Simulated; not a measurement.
**Calculated with an electronic-structure code: RhPb, vacancy hop by nudged elastic band**

Run with:

```bash
dft run input.yaml --threads 4 --pin off --max-ram 8192MiB --backend cpu --events-out ev --progress --plain --runs-dir out
```

The input file (plane waves):

```yaml
crystal:
  lattice:
    - [2.843203, 4.92457, 0.0]
    - [-2.843203, 4.92457, 0.0]
    - [0.0, 0.0, 8.86911]
  atoms:
    - { symbol: Rh, position: [0.497881, 0.50567413, 0.00176305] }
    - { symbol: Rh, position: [0.49869309, 0.00104786, -0.00472944] }
    - { symbol: Rh, position: [0.00371019, 0.5001984, -0.00120842] }
    - { symbol: Pb, position: [0.33473607, 0.33514416, 0.24864648] }
    - { symbol: Pb, position: [0.67311528, 0.66032007, 0.25099077] }
    - { symbol: Pb, position: [0.00281455, 0.00205407, 0.0033619] }
    - { symbol: Rh, position: [0.50194424, 0.49829339, 0.50294034] }
    - { symbol: Rh, position: [0.50211266, 0.00468327, 0.50247075] }
    - { symbol: Pb, position: [0.33182603, 0.33374454, 0.75365095] }
    - { symbol: Pb, position: [0.66463888, 0.66802495, 0.75065678] }
    - { symbol: Pb, position: [-0.00030606, 0.00068728, 0.50277966] }
kpoints:
  mp_grid: { grid: [3, 3, 2] }
magnetization:
  spin_polarized: false
scf:
  occupations: { method: fermi_dirac, width: 0.1 }
hamiltonian:
  pseudopotentials: { kind: paw }
  xc: pbe
basis:
  ecutwfc: 420
neb:
  images: 5
  relax_end_points: true
  climbing: true
  f_tol: 0.1
  max_iterations: 40
  order_check: false
  final_atoms:
    - { symbol: Rh, position: [0.497881, 0.50567413, 0.00176305] }
    - { symbol: Rh, position: [0.49869309, 0.00104786, -0.00472944] }
    - { symbol: Rh, position: [0.00371019, 0.5001984, -0.00120842] }
    - { symbol: Pb, position: [0.33473607, 0.33514416, 0.24864648] }
    - { symbol: Pb, position: [0.67311528, 0.66032007, 0.25099077] }
    - { symbol: Pb, position: [0.00281455, 0.00205407, 0.0033619] }
    - { symbol: Rh, position: [0.00695154, 0.49576163, 0.49505361] }
    - { symbol: Rh, position: [0.50211266, 0.00468327, 0.50247075] }
    - { symbol: Pb, position: [0.33182603, 0.33374454, 0.75365095] }
    - { symbol: Pb, position: [0.66463888, 0.66802495, 0.75065678] }
    - { symbol: Pb, position: [-0.00030606, 0.00068728, 0.50277966] }
```

Origin of the cell: a database entry, scaled a little.

The cell is 1×1×2 cells of RhPb with one Rh taken out; atom 7 (Rh) hops into the empty site, 2.82 Å away before the end points are relaxed. All atoms were shaken by about 0.02 Å first.

Output (shortened):

```
Warning: neb: disabling space-group detection — the band's intermediate images generally break the endpoint symmetry, so no spatial operation reduces the k-mesh or symmetrises the density, ex […]
Pseudopotentials: kind: paw
Pseudopotential: Rh, paw, valence charge 17, recommended cutoff 420 eV (normal), Rh.paw
Pseudopotential: Pb, paw, valence charge 14, recommended cutoff 420 eV (normal), Pb.paw
Functional definition: PBE
  exchange = pbe_x(kappa = kappa, mu = beta*pi^2/3)
  correlation = pbe_c(beta = beta)
parallel-image band execution: 2 concurrent image workers
NEB image 0
Crystal: 11 atoms, lattice volume = 248.363 Å³
Basis set: ecut = 420 eV, 4829 PW (Γ), exchange–correlation on 80×80×120 points (8 copies of the dense FFT grid, shifted against one another)
Bands: 102, of which v1, the nominal top of the filled ones, is band 85 counted from 1 (84 counted from 0)
[… 6 lines left out …]
Initial density: superposition of atomic densities (neutral atoms: chi_scale 0, normalization atom), corrected by the library's trained network
Functional: x = pbe(κ = 0.804, μ = 0.219515), c = pbe(β = 0.066725)
SCF iter   1: F=—  HF=-103453.167125 eV  Δρ=6.91e-3  dr2=2.58e-1  defer=9
SCF iter   2: F=—  HF=-103453.148686 eV  Δρ=3.14e-3  dr2=1.61e-2  defer=24
SCF iter   3: F=—  HF=-103453.145294 eV  Δρ=9.42e-4  dr2=3.74e-3  defer=24
[… 3 lines left out …]
SCF iter   7: F=—  HF=-103453.144661 eV  Δρ=1.48e-5  dr2=6.72e-7  defer=24
SCF iter   8: F=—  HF=-103453.144661 eV  Δρ=6.24e-6  dr2=1.59e-7
SCF iter   9: F=-103453.144661 eV  HF=-103453.144661 eV  Δρ=2.07e-6  dr2=1.15e-8
NEB iter   1: max|band force component| = 5.268e0 eV/Å  barrier→ = 3.5044 eV  barrier← = 3.5045 eV  Δτ_max = 0.1939 Å  (63 SCF iters)
NEB iter   2: max|band force component| = 3.470e0 eV/Å  barrier→ = 2.3481 eV  barrier← = 2.3482 eV  Δτ_max = 0.1950 Å  (45 SCF iters)
NEB iter   3: max|band force component| = 9.919e-1 eV/Å  barrier→ = 1.4978 eV  barrier← = 1.4978 eV  Δτ_max = 0.1927 Å  (43 SCF iters)
NEB iter   4: max|band force component| = 3.936e-1 eV/Å  barrier→ = 1.1764 eV  barrier← = 1.1764 eV  CI = image 3  Δτ_max = 0.0958 Å  (38 SCF iters)
NEB iter   5: max|band force component| = 1.312e-1 eV/Å  barrier→ = 1.1367 eV  barrier← = 1.1367 eV  CI = image 3  Δτ_max = 0.0514 Å  (35 SCF iters)
NEB iter   6: max|band force component| = 1.369e-1 eV/Å  barrier→ = 1.1286 eV  barrier← = 1.1287 eV  CI = image 3  Δτ_max = 0.0260 Å  (34 SCF iters)
NEB iter   7: max|band force component| = 1.205e-1 eV/Å  barrier→ = 1.1249 eV  barrier← = 1.1250 eV  CI = image 3  Δτ_max = 0.0260 Å  (29 SCF iters)
NEB iter   8: max|band force component| = 1.108e-1 eV/Å  barrier→ = 1.1219 eV  barrier← = 1.1219 eV  CI = image 3  Δτ_max = 0.0515 Å  (29 SCF iters)
NEB iter   9: max|band force component| = 8.467e-2 eV/Å  barrier→ = 1.1170 eV  barrier← = 1.1171 eV  CI = image 3  Δτ_max = 0.1016 Å  (32 SCF iters)
NEB iter  10: max|band force component| = 2.031e-1 eV/Å  barrier→ = 1.1138 eV  barrier← = 1.1138 eV  CI = image 3  Δτ_max = 0.0701 Å  (7 SCF iters)
NEB iter  11: max|band force component| = 3.240e-2 eV/Å  barrier→ = 1.1128 eV  barrier← = 1.1128 eV  CI = image 3  Δτ_max = 0.0000 Å  (33 SCF iters)
--- NEB band (7 images, 11 band iterations, 388 SCF iterations, 91 more in tests of the images' electronic states and relaxations of end points) ---
  forward barrier  = 1.112795 eV
  backward barrier = 1.112845 eV
  lagrangian_above_aufbau_ev (what the smearing adds, to first order; not taken off the barriers): saddle image -0.094590 eV, end points -0.089772 and -0.089388 eV
  climbing image's point = of an order that was not read
  energies are F+E_penalty+E_count in eV, relative to image 0
  image     s (Å)  Δ vs image 0  max|band force component| (eV/Å)
      0    0.0000      0.000000                                 —
      1    0.5695      0.200585                          1.722e-2
      2    1.1389      0.787948                          3.240e-2
  *   3    1.7085      1.112795                          1.407e-2
      4    2.3758      0.753246                          2.335e-2
      5    3.0429      0.211254                          1.199e-2
      6    3.7102     -0.000050                                 —
```

The converged band:

```json
{"image": "0", "path over all atoms (Å)": "0.00", "ΔF (eV)": "0.000", "Rh x": "-0.04", "y": "4.92", "z (Å)": "4.45"}
{"image": "1", "path over all atoms (Å)": "0.57", "ΔF (eV)": "0.201", "Rh x": "-0.40", "y": "4.79", "z (Å)": "4.44"}
{"image": "2", "path over all atoms (Å)": "1.14", "ΔF (eV)": "0.788", "Rh x": "-0.75", "y": "4.49", "z (Å)": "4.44"}
{"image": "3", "path over all atoms (Å)": "1.71", "ΔF (eV)": "1.113", "Rh x": "-1.05", "y": "4.05", "z (Å)": "4.44"}
{"image": "4", "path over all atoms (Å)": "2.38", "ΔF (eV)": "0.753", "Rh x": "-1.33", "y": "3.46", "z (Å)": "4.44"}
{"image": "5", "path over all atoms (Å)": "3.04", "ΔF (eV)": "0.211", "Rh x": "-1.45", "y": "2.92", "z (Å)": "4.44"}
{"image": "6", "path over all atoms (Å)": "3.71", "ΔF (eV)": "0.000", "Rh x": "-1.41", "y": "2.44", "z (Å)": "4.44"}
```

Relaxed start, forces in eV/Å:

```xyz
11
Lattice="2.843 4.925 0.000 -2.843 4.925 0.000 0.000 0.000 8.869" Properties=species:S:1:pos:R:3:forces:R:3 pbc="T T T" image=0
Rh   -0.111    4.930    0.010    0.009   -0.002    0.002
Rh    1.481    2.565    0.012   -0.002   -0.007   -0.003
Rh   -1.368    2.379    0.005   -0.006    0.006    0.001
Pb   -0.041    3.258    2.277    0.001   -0.001    0.002
Pb    0.052    6.593    2.278   -0.003    0.001    0.001
Pb    0.001    0.008    0.032    0.001    0.001   -0.003
Rh   -0.037    4.924    4.446    0.003    0.002    0.001
Rh    1.448    2.499    4.446    0.000   -0.002    0.001
Pb   -0.038    3.259    6.612   -0.001    0.002   -0.002
Pb    0.048    6.592    6.611    0.001   -0.001   -0.001
Pb   -0.011    0.029    4.414   -0.002    0.001    0.001
```

Highest image (3), forces in eV/Å:

```xyz
11
Lattice="2.843 4.925 0.000 -2.843 4.925 0.000 0.000 0.000 8.869" Properties=species:S:1:pos:R:3:forces:R:3 pbc="T T T" image=3
Rh   -0.045    4.827    0.006   -0.004   -0.002   -0.003
Rh    1.565    2.387    0.005   -0.002    0.002   -0.001
Rh   -1.322    2.162    0.006   -0.003   -0.001   -0.002
Pb    0.058    3.161    2.181    0.001    0.000    0.014
Pb    0.045    6.403    2.441   -0.002    0.006   -0.001
Pb    0.078   -0.172    0.013    0.003    0.000   -0.013
Rh   -1.047    4.047    4.440    0.010   -0.007   -0.002
Rh    1.682    2.853    4.440    0.001   -0.003    0.000
Pb    0.059    3.161    6.698   -0.001    0.001    0.002
Pb    0.045    6.403    6.438    0.001    0.005    0.007
Pb   -0.393    0.580    4.440   -0.003    0.001    0.000
```

Relaxed end, forces in eV/Å:

```xyz
11
Lattice="2.843 4.925 0.000 -2.843 4.925 0.000 0.000 0.000 8.869" Properties=species:S:1:pos:R:3:forces:R:3 pbc="T T T" image=6
Rh   -0.096    4.935    0.002   -0.009   -0.001    0.001
Rh    1.473    2.566    0.003    0.003    0.003    0.001
Rh   -1.370    2.381    0.003    0.003   -0.005    0.000
Pb   -0.007    3.346    2.271   -0.001   -0.004   -0.002
Pb   -0.007    6.524    2.271    0.001    0.004   -0.002
Pb    0.003    0.011    0.004   -0.004    0.000    0.000
Rh   -1.410    2.438    4.437   -0.002    0.003    0.001
Rh    1.433    2.507    4.438   -0.001   -0.003   -0.002
Pb   -0.007    3.345    6.604    0.001   -0.003    0.002
Pb   -0.007    6.525    6.604    0.000    0.004    0.002
Pb    0.021    0.010    4.435    0.008    0.001    0.000
```

Barrier of this path: 1.11 eV forwards, 1.11 eV backwards, after 11 band iterations.

Caveats: no moments, though an odd count or open d shells may carry them; no spin-orbit coupling, though heavy elements are present; the k mesh is coarse if the cell is a metal; a small cell with a neutral vacancy and no spin, whose shape can make like sites unlike; the cell is held at a rescaled volume, and strain moves barriers; the hop was drawn among near neighbours and need not be the easiest path; few images and a loose tolerance, and neither the top nor the ends were tested for their order.

Time: 6.8 min on 4 threads of Arm Neoverse V2 (shared host), peak memory 1.5 GiB, from the program's own first density.
